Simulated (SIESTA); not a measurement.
# ZrO2 under changes of volume

One of the cells (11.730 Å³/atom); the others are scaled copies at fixed shape and fractional positions:

```
Zr O
1.0
     5.14870    0.00000    0.00000
     0.00000    5.20230    0.00000
    -0.84776    0.00000    5.25516
Zr O
4 8
Direct
  0.27620 0.46030 0.70900
  0.72380 0.96030 0.79100
  0.72380 0.53970 0.29100
  0.27620 0.03970 0.20900
  0.06940 0.16850 0.84630
  0.93060 0.66850 0.65370
  0.93060 0.83150 0.15370
  0.06940 0.33150 0.34630
  0.44900 0.74410 0.97920
  0.55100 0.24410 0.52080
  0.55100 0.25590 0.02080
  0.44900 0.75590 0.47920
```

| Property | Result |
| --- | --- |
| Program | SIESTA 5.4.2 |
| Functional | PBE |
| Potentials or basis | PseudoDojo 0.4 standard (PBE files) |
| Basis | DZP (energy shift 0.01 Ry) |
| Grid cutoff | 800 Ry |
| Energy shift | 0.01 Ry |
| k mesh | 4 × 4 × 4 |
| Occupations | fermi-dirac, width 0.05 eV |
| Spin | no spin polarisation |

```tsv
volume (Å³/atom)	energy over the lowest point (meV/atom)	pressure (GPa)	gap on the mesh (eV)	largest force (eV/Å)
11.026	80.28	26.1	3.65	0.860
11.261	47.16	19.3	3.58	0.709
11.495	23.40	13.2	3.50	0.564
11.730	8.16	7.7	3.43	0.441
11.965	0.60	2.7	3.36	0.333
12.199	0.00	-1.8	3.29	0.257
12.434	?	?	?	?
```

**Question.** What does the run at 12.434 Å³/atom give?

**Answer.** Energy over the lowest point 5.70 meV/atom; pressure -5.9 GPa; gap on the mesh 3.22 eV; largest force 0.225 eV/Å.

Worked out: A Birch-Murnaghan fit of order 3 (a polynomial in V^(-2/3)) to the other rows has its minimum at 12.10 Å³/atom with B0 = V·E''(V) = 232 GPa and B' = 4.0 at fixed shape and positions, which overstates the stiffness. It gives 5.77 meV/atom at 12.434 Å³/atom, against the run's 5.70, and -dE/dV = -6.0 GPa, against -5.9. A straight line through the other rows of the gap, of slope -3.58 eV per unit of ln V, extrapolates to 3.22 eV, against the run's 3.22.

Energies are extrapolated to zero smearing.

Caveats: semicore shells carry a single zeta, which can move pressures by several GPa and volumes by a few percent; the basis of atomic orbitals isn't converged, which shifts pressures, moduli and gaps.

A mesh can miss the band edges. Spin-orbit coupling on Zr is left out.

Run times: 7 timed runs behind this (PBE single point; inputs of 12 atoms) took 2.2 to 2.3 min of wall time each (median 2.2 min), on one thread of Arm Neoverse V1. Launch command of the longest: `siesta < ZrO2.fdf > ZrO2.out 2>&1`. The hosts were shared, so the times are rough.
